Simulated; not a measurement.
Polymorphs of V3Se4

Theory: DFT PBE, scalar-relativistic, plane waves, PAW. Settings: cutoff 420 eV, Γ-centred meshes spaced at most about 0.3 Å⁻¹, and about 0.25 Å⁻¹ or finer for metals (2π included), Gaussian smearing. Spin is collinear.

Formation energies are uncorrected and refer to the elements' standard structures at the same level.

All energies are static (0 K, no zero-point motion). Only the structures computed here compete, so a lower one can exist. No Hubbard U is applied to the 3d shell of V. The reference form of Se is held partly by dispersion forces, which this level lacks. Another magnetic order may lie lower.

Invented guesses and database cells were relaxed alike, and ends that match in structure, energy and magnetic state were merged. ΔE counts from the first row. Coordination counts Se atoms around V (those within 1.25 times the shortest such distance or 1.15 times the sum of covalent radii; the shortest distance is added where it is long for a bond; a slash parts the counts of unlike sites). The ends were matched against large subsets of the Crystallography Open Database and the Materials Project, so a missing match doesn't prove that a structure is unreported.

| # | reached from | type and space group | atoms | Å³/atom | coordination | ΔE (meV/atom) | gap on mesh (eV) | moments | in databases |
| --- | --- | --- | --- | --- | --- | --- | --- | --- | --- |
| 1 | a Materials Project cell | Cm (No. 8) | 7 | 18.2 | V 6 | 0 | 0.00 | opposed, unequal moments (V +1.3, V -0.8 μB) | Materials Project, matches COD |
| 2 | random cell | Im-3m (No. 229) | 7 | 17.7 | V 8 | 582 | 0.00 | parallel, 1.6 μB, with smaller opposite ones on Se | no match |
| 3 | random cell | F-43m (No. 216) | 7 | 29.6 | V 4/12 from 3.9 Å | 1660 | 0.00 | parallel, 2.5 μB | no match |

The lowest: Space group Cm (No. 8), monoclinic, a = 13.324 Å, b = 3.428 Å, c = 6.229 Å, β = 116.2°. Around V on its first site lie 3 Se at 2.44–2.46 Å, 3 Se at 2.63–2.77 Å, 2 V at 2.90 Å and 1 V at 3.08 Å; V on its second site has 6 Se at 2.52–2.58 Å and 2 V at 3.08–3.09 Å; around V on its third site lie 3 Se at 2.46 Å, 3 Se at 2.62–2.75 Å, 2 V at 2.90 Å and 1 V at 3.09 Å; Se on its first site has 5 V at 2.58–2.75 Å; Se on its second site is surrounded by 5 V at 2.58–2.77 Å; 2 more sites not described. Its energy over the elements is −0.73 eV/atom. It is a structure that the Crystallography Open Database (COD) lists.

```
V Se
1.0
     6.66188   -1.71409    0.00000
     6.66188    1.71409    0.00000
    -2.75294    0.00000    5.58778
V Se
3 4
Direct
  0.74515 0.74515 0.68234
  0.99984 0.99984 0.99898
  0.25525 0.25525 0.31664
  0.35985 0.35985 0.02228
  0.64021 0.64021 0.97880
  0.89218 0.89218 0.54967
  0.10753 0.10753 0.45128
```

The second: Space group Im-3m (No. 229), cubic, a = 6.276 Å. V has 8 Se at 2.72 Å and 4 V at 3.14 Å; around Se lie 6 V at 2.72 Å and 6 Se at 3.14 Å. Counting Se atoms around V, the first has V 6 and the second has V 8. Cells relaxed within their symmetry can be saddle points. Some candidate types were left out of the draw beforehand, so a known form may be missing.

The lowest structure is a NiAs-derived arrangement with ordered metal vacancies, in which every V keeps six Se neighbours. The V–V contacts of 2.90 Å form zigzag chains across shared octahedral edges, which suggests direct 3d overlap alongside the V–Se bonding. With the d shell only partly filled and a fractional mean oxidation state, metallic behaviour is expected. The coordinates lie close to the centrosymmetric parent, so the descent to Cm is slight and may follow from the unequal moments rather than from a separate structural instability.

Density doesn't set the energy order: the Im-3m form is the most compact, yet lies 582 meV/atom higher. Its eightfold coordination stretches all V–Se contacts to 2.72 Å and brings Se atoms within 3.14 Å of each other, probably at a cost in closed-shell repulsion. In the F-43m form, part of the V has no Se within bonding distance, which accounts for the much higher energy and probably for the large, more atom-like moment.
